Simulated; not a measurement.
The system is VO2.

```xyz
12
Lattice="6.0150 -1.8465 0.0000 6.0150 1.8465 0.0000 -1.7804 0.0000 6.1682" Properties=species:S:1:pos:R:3 pbc="T T T"
V    -0.0673    0.0000    4.3177
V    10.3170    0.0000    1.8505
V     1.8563    0.0000    1.6963
V     8.3934    0.0000    4.4719
O     2.0356    0.0000    3.8675
O     8.2141    0.0000    2.3007
O     0.0729    0.0000    2.4981
O    10.1767    0.0000    3.6701
O     1.6321    0.0000    0.0555
O     8.6176    0.0000    6.1127
O     3.8243    0.0000    1.6716
O     6.4254    0.0000    4.4966
```

- Program: an electronic-structure code
- Task: relaxation of cell and atoms
- Functional: revPBE
- Potentials or basis: built-in PAW
- Cutoff: 420 eV (not typed: the program's choice for these potentials)
- k mesh: 8 × 8 × 5
- Occupations: fermi-dirac, width 0.05 eV
- Spin: collinear spin, ferromagnetic start
- Starting moments: [2.0, 2.0, 2.0, 2.0, 0.0, 0.0, 0.0, 0.0, 0.0, 0.0, 0.0, 0.0] μB

At the start: volume 11.42 Å³/atom.

Problem. Where does the relaxation end?

Solution. It ends after 11 steps and the volume is 11.65 Å³/atom (+2.1 %); space group C2/m (No. 12, to 0.05 Å); moment 4.00 μB per cell.

Step by step:
| step | energy change (eV) | largest force (eV/Å) | volume (Å³) |
| --- | --- | --- | --- |
| 1 | 0.0000 | 3.1855 | 137.02 |
| 2 | -0.7290 | 1.7074 | 139.93 |
| 3 | -1.0638 | 0.4537 | 141.13 |
| 4 | -1.1105 | 0.1140 | 139.71 |
| 5 | -1.1111 | 0.1114 | 139.80 |
| 6 | -1.1128 | 0.0154 | 139.71 |
| 7 | -1.1129 | 0.0158 | 139.69 |
| 8 | -1.1129 | 0.0019 | 139.69 |
| 9 | -1.1258 | 0.0021 | 139.69 |
| 10 | -1.1253 | 0.0056 | 139.85 |
| 11 | -1.1259 | 0.0056 | 139.85 |

Final structure:
```
V O
1.0
     6.02819   -1.86301   -0.04600
     6.02819    1.86301   -0.04600
    -1.83144    0.00000    6.24016
V O
4 8
Direct
  0.10046 0.10046 0.70090
  0.89954 0.89954 0.29910
  0.19503 0.19503 0.27493
  0.80497 0.80497 0.72507
  0.26848 0.26848 0.66109
  0.73152 0.73152 0.33891
  0.05928 0.05928 0.36926
  0.94072 0.94072 0.63074
  0.13613 0.13613 0.00646
  0.86387 0.86387 0.99354
  0.36425 0.36425 0.29427
  0.63575 0.63575 0.70573
```

Caveat: the plane-wave basis is chosen anew once the cell has moved, so the energies of steps on either side of that aren't comparable; the pressure holds a Pulay correction of +0.6 GPa for the finite cutoff; the PAW data sets come from PBE, with cores solved anew for the run's functional, which leaves a small shift of forces and pressure.

The revPBE cell relaxation behind this (12 atoms in its input) took 15 min of wall time on 4 threads of Intel Xeon at 2.5 GHz (Skylake/Cascade Lake), with a peak memory of 1.5 GiB. Launch command: `dft run input.yaml --threads 4 --pin off --max-ram 11264MiB --backend cpu --events-out ev --progress --plain --runs-dir out`. The host was shared, so the time is rough. The program was a development build.
